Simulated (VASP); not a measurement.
A run of VASP 6.6.1 is set up as follows.

Contents of INCAR:

```
  ALGO = Fast
  EDIFF = 1E-7
  ENCUT = 520
  GGA = PE
  ISIF = 2
  ISMEAR = 0
  LASPH = T
  LCHARG = T
  LELF = T
  LREAL = F
  LVHAR = T
  LWAVE = F
  NELM = 80
  PREC = Accurate
  SIGMA = 0.012
```

File KPOINTS:

```
k-points
0
Gamma
  8 8 4
```

The input POSCAR:

```
GaP
1.0
    3.8417188846      0.0000000000      0.0000000000
   -1.9208594423      3.3270261483      0.0000000000
    0.0000000000      0.0000000000      6.3329327300
Ga P
2 2
Direct
    0.3333333333      0.6666666667      0.0000544900
    0.6666666667      0.3333333333      0.5000544900
    0.3333333333      0.6666666667      0.3739455100
    0.6666666667      0.3333333333      0.8739455100
```

Potentials or basis: VASP PAW PBE potentials, release 64 (Ga_d, P).

Command:

```bash
$ cat potpaw_PBE.64/Ga_d/POTCAR potpaw_PBE.64/P/POTCAR > POTCAR
$ mpirun -np 1 vasp_std > vasp.out
```

**Question.** What does it give for the band gap on the k mesh?

**Answer.** 1.37 eV, direct.

**Question.** Predict the pressure.

**Answer.** 2.5 GPa.

Forces in eV/Å, atoms in the order of the input:
```
Ga   0.000  0.000  0.002
Ga   0.000  0.000  0.002
P    0.000  0.000 -0.002
P    0.000  0.000 -0.002
```

A k mesh can miss the band edges. A hybrid or GW would open this gap; PBE tends to underestimate it.

Time and hardware: the PBE single point behind this (4 atoms in its input) needed 87 s (wall time) on one MPI rank of Intel Xeon Platinum 8488C (Sapphire Rapids). The host was shared, so the time is rough.
